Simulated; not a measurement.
# LiPb (Pm-3m), a vibration from a frozen displacement

Level of theory: DFT r2SCAN, scalar-relativistic, plane waves, PAW. The runs took a 500 eV cutoff, a Γ-centred 14×14×14 mesh and Gaussian smearing (0.15 eV). Spin–orbit coupling is left out, which matters for the heavy elements here. No spin polarisation. Energies are free energies at this smearing, counted from the undisturbed cell; pressure is positive in compression.

The starting cell (as given, not relaxed at this level; it stands at 0.6 GPa, and it needn't be the usual structure):

```
CELL_PARAMETERS angstrom
3.52200 0.00000 0.00000
0.00000 3.52200 0.00000
0.00000 0.00000 3.52200
ATOMIC_POSITIONS crystal
Li 0.50000 0.50000 0.50000
Pb 0.00000 0.00000 0.00000
```

Every Pb atom is moved by x along the Cartesian unit vector (0.577, 0.577, 0.577); the cell and all other atoms stay fixed. The cell's volume is 43.69 Å³; the moved atoms weigh 207.200 u together and the others 6.940 u. Some rows repeat others by symmetry and weren't run.

```csv
x (Å),ΔE (meV/cell),total force on the moved atoms along the move (eV/Å),pressure (GPa)
-0.5000,228.81,1.0640,2.3094
-0.4375,168.65,0.8667,1.8707
-0.3750,119.91,0.6977,1.5086
-0.3125,81.00,0.5511,1.2150
-0.2500,50.68,0.4219,0.9832
-0.1875,28.02,0.3057,0.8079
-0.1250,12.30,0.1990,0.6853
-0.0625,3.05,0.0980,0.6127
0.0000,0.00,0.0000,0.5886
0.0625,3.05,-0.0980,0.6127
0.1250,12.30,-0.1990,0.6853
0.1875,28.02,-0.3057,0.8079
0.2500,50.68,-0.4219,0.9832
0.3125,81.00,-0.5511,1.2150
0.3750,119.91,-0.6977,1.5086
0.4375,168.65,-0.8667,1.8707
0.5000,228.81,-1.0640,2.3094
```

Task: What frequency belongs to this motion?

Result: The force constant is k = −dF/dx = 1.569 eV/Å², from the parabola through x = -0.0625, 0 and 0.0625. In every cell the moved atoms swing against the rest, so the mass is μ = m₁m₂/(m₁ + m₂) = 6.715 u, and ν̃ = 521.5 cm⁻¹ × √(|k|/μ) = 252 cm⁻¹. To first order in x, and within 1 %, the force on every atom lies along the move and, within each of the two groups, in proportion to the atom's mass, so this is itself a mode at the zone centre of this cell.

Task: How far does the harmonic law reach?

Result: At x = -0.500 Å, kx²/2 = 196.07 meV against the computed 228.81 meV (+16.7 %): the well stiffens in this direction at large amplitude.

Task: The pressure changes with x². What does that say about the frequency under compression?

Result: With E = k(V)x²/2, k ∝ V^(−2γ) and x scaling with the cell as V^(1/3), P − P0 = −∂E/∂V = (2γ − 2/3) ΔE/V. At x = 0.1250 Å, V(P − P0) = 43.69 × 0.09671 / 160.2 eV = 26.37 meV and ΔE = 12.30 meV, so γ = 1/3 + V(P − P0)/(2ΔE) = 1.41. This is the Grüneisen parameter of the motion under uniform scaling of the cell: shrinking the cell evenly by 1 % in volume raises the frequency by about 1.41 %.

In a metal these slopes depend on the k mesh and the smearing.

Time and hardware: 9 of the runs behind this (r2SCAN single point; inputs of 2 atoms) took 14 to 42 s of wall time each (median 41 s), on one thread of Arm Neoverse V1. Launch command: `dft run input.yaml --threads 1 --pin off --max-ram 2560MiB --backend cpu --events-out ev --progress --plain --runs-dir out`. The hosts were shared, so the times are rough. The program was a development build.
